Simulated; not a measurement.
The system is ZrO2.

```
Zr O
1.0
     3.59610    0.00000    0.00000
     0.00000    3.59610    0.00000
     0.00000    0.00000    5.17700
Zr O
2 4
Direct
  0.50000 0.50000 0.50000
  0.00000 0.00000 0.00000
  0.50000 0.00000 0.79700
  0.50000 0.00000 0.29700
  0.00000 0.50000 0.70300
  0.00000 0.50000 0.20300
```

```yaml
Program: an electronic-structure code
Task: relaxation of cell and atoms
Functional: PBE
Potentials_or_basis: built-in PAW
Cutoff: "420 eV (not typed: the program's choice for these potentials)"
k_mesh: 7 × 7 × 5
Occupations: fermi-dirac, width 0.05 eV
Spin: no spin polarisation
```

At the start: volume 11.16 Å³/atom.

Question: Where does the relaxation end?

Answer: It ends after 8 steps and the volume is 11.54 Å³/atom (+3.4 %); space group P4_2/nmc (No. 137, to 0.05 Å).

The path:
```csv
step,energy change (eV),largest force (eV/Å),volume (Å³)
1,0.0000,0.0408,66.95
2,-0.0200,0.1528,68.95
3,-0.0236,0.0888,68.90
4,-0.0302,0.0076,69.06
5,-0.0301,0.0010,69.11
6,-0.0426,0.0025,69.11
7,-0.0421,0.0004,69.25
8,-0.0429,0.0005,69.25
```

Final structure:
```yaml
crystal:
  lattice:
    - [3.62096, 0.00000, 0.00000]
    - [0.00000, 3.62096, 0.00000]
    - [0.00000, 0.00000, 5.28181]
  atoms:
    - { symbol: Zr, position: [0.50000, 0.50000, 0.50000] }
    - { symbol: Zr, position: [0.00000, 0.00000, 0.00000] }
    - { symbol: O, position: [0.50000, 0.00000, 0.80715] }
    - { symbol: O, position: [0.50000, 0.00000, 0.30715] }
    - { symbol: O, position: [0.00000, 0.50000, 0.69285] }
    - { symbol: O, position: [0.00000, 0.50000, 0.19285] }
```

Caveat: the plane-wave basis is chosen anew once the cell has moved, so the energies of steps on either side of that aren't comparable; the pressure holds a Pulay correction of +0.7 GPa for the finite cutoff.

Timing: the PBE cell relaxation behind this (6 atoms in its input) took 3.9 s of wall time on 2 threads of AMD EPYC 9R45 (Zen 5), with a peak memory of 0.44 GiB. Command: `dft run input.yaml --threads 2 --pin off --max-ram 5632MiB --backend cpu --events-out ev --progress --plain --runs-dir out`. The host was shared, so the time is rough. The program was a development build.
